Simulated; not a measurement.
Runs of the program on AsP. It takes space group R3m (No. 160, trigonal). Conventional cell: a = 3.685 Å, b = 3.685 Å, c = 9.979 Å, α = 90.00°, β = 90.00°, γ = 120.00°. Around As (site symmetry 3m) lie 3 P at 2.45 Å. P (site symmetry 3m) is surrounded by 3 As at 2.45 Å. The cell comes from a database or a generator and needn't be the stable form of this composition.

```csv
task,level,k mesh,cutoff (eV),smearing,screening (1/Å),share of exact exchange,gap on the mesh (eV),largest force (eV/Å)
single point,HSE06 form with a typed share of exact exchange,5 × 5 × 5,420,fermi-dirac 0.05 eV,0.15,0.25,0.51,0.53
single point,HSE06 form with a typed share of exact exchange,5 × 5 × 5,420,fermi-dirac 0.05 eV,0.6,0.25,0.35,0.39
atomic charges,r2SCAN+D3(BJ),9 × 9 × 9,500,tetrahedron,-,-,(b),0.27
single point,HSE06 form with a typed share of exact exchange,5 × 5 × 5,420,fermi-dirac 0.05 eV,0.2,0.25,(c),(a)
single point,HSE06 form with a typed share of exact exchange,5 × 5 × 5,420,fermi-dirac 0.05 eV,0.1,0.25,0.60,0.54
```

Alike in all rows: potentials or basis built-in PAW; no spin polarisation; cell as given.

Problem. Fill in the values left out.

Solution. (a) 0.52; (b) none; (c) 0.46.

Caveats: the PAW data sets come from PBE, with cores solved anew for the run's functional, which leaves a small shift of forces and pressure; odd divisions of the mesh miss points on the zone boundary, where band edges often lie, so the gap on the mesh can be too wide (some runs).

A k mesh can miss the band edges, and the runs leave out spin-orbit coupling on As.

Not every run made on this cell is shown here.

Time and hardware: 5 timed runs behind this (inputs of 2 atoms) needed 10 to 25 s of wall time each (median 10 s), on 1 to 2 threads of various Intel Xeon processors. Launch command of the longest: `dft run input.yaml --threads 1 --pin off --max-ram 3584MiB --backend cpu --events-out ev --progress --plain --runs-dir out`. The hosts were shared, and the program was a development build.
